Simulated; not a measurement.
Runs of the program on NaCl. The structure is cubic, space group Fm-3m (No. 225). Conventional cell: a = 5.588 Å, b = 5.588 Å, c = 5.588 Å, α = 90.00°, β = 90.00°, γ = 90.00°. Around Cl (site symmetry m-3m) lie 6 Na at 2.79 Å. Around Na (site symmetry m-3m) lie 6 Cl at 2.79 Å. The cell is a database's computed one.

| task | level | potentials or basis | cell | k mesh | cutoff (eV) | smearing | basis error allowed | gap on the mesh (eV) | pressure (GPa) | relaxed volume (Å³/atom) |
| --- | --- | --- | --- | --- | --- | --- | --- | --- | --- | --- |
| relaxation of cell and atoms | BLYP+D3(BJ) | all-electron LAPW, scalar-relativistic | relaxed | 8 × 8 × 8 | - | fermi-dirac 0.05 eV | 0.001 eV/atom | 5.45 | 0.0 | (b) |
| relaxation of cell and atoms | RPBE+D4 | all-electron LAPW, scalar-relativistic | relaxed | 8 × 8 × 8 | - | fermi-dirac 0.05 eV | 0.001 eV/atom | 5.27 | 0.0 | 23.40 |
| phonons | PBE | all-electron LAPW, scalar-relativistic | as given | 6 × 6 × 6 | 181 | fermi-dirac 0.05 eV | 0.001 eV/atom | (a) | - | - |
| relaxation of cell and atoms | RPBE+D3(BJ) | all-electron LAPW, scalar-relativistic | relaxed | 8 × 8 × 8 | - | fermi-dirac 0.05 eV | 0.001 eV/atom | 6.46 | 0.0 | 17.84 |
| single point | PBE0 | all-electron PAW datasets made for the crystal | as given | 6 × 6 × 6 | 200 | fermi-dirac 0.05 eV | - | 7.32 | - | - |
| Born charges and dielectric tensor | LDA | all-electron PAW datasets made for the crystal | as given | 8 × 8 × 8 | 200 | fixed | - | 4.80 | - | - |
| relaxation of cell and atoms | BLYP+D4 | all-electron LAPW, scalar-relativistic | relaxed | 8 × 8 × 8 | - | fermi-dirac 0.05 eV | 0.001 eV/atom | 5.13 | 0.0 | 22.46 |
| band structure | RPBE | all-electron LAPW, scalar-relativistic | as given | 8 × 8 × 8 | 169 | fermi-dirac 0.05 eV | 0.001 eV/atom | 5.54 | 3.6 | - |

Alike in all rows: no spin polarisation.

Fill in the values left out.

(a) 5.22; (b) 20.83.

Caveats: the volume moved by over 15 % (some runs); the program warned that the printed levels may be off, so bands, gaps and densities of states are rough (some runs).

A k mesh can miss the band edges.

Not every run made on this cell is shown here.

Time and hardware: 8 timed runs behind this took 5.5 to 49 s of wall time each (median 11 s), on one thread of Arm Neoverse V1. Among them: RPBE band structure, 5.5 s; BLYP+D3(BJ) cell relaxation, 8.8 s; BLYP+D4 cell relaxation, 8.8 s; RPBE+D4 cell relaxation, 11 s; RPBE+D3(BJ) cell relaxation, 12 s; PBE0 single point, 49 s. Launch command: `dft run input.yaml --threads 1 --pin off --max-ram 3072MiB --backend cpu --events-out ev --progress --plain --runs-dir out`. This isn't a like-for-like benchmark. The hosts were shared, and the program was a development build.
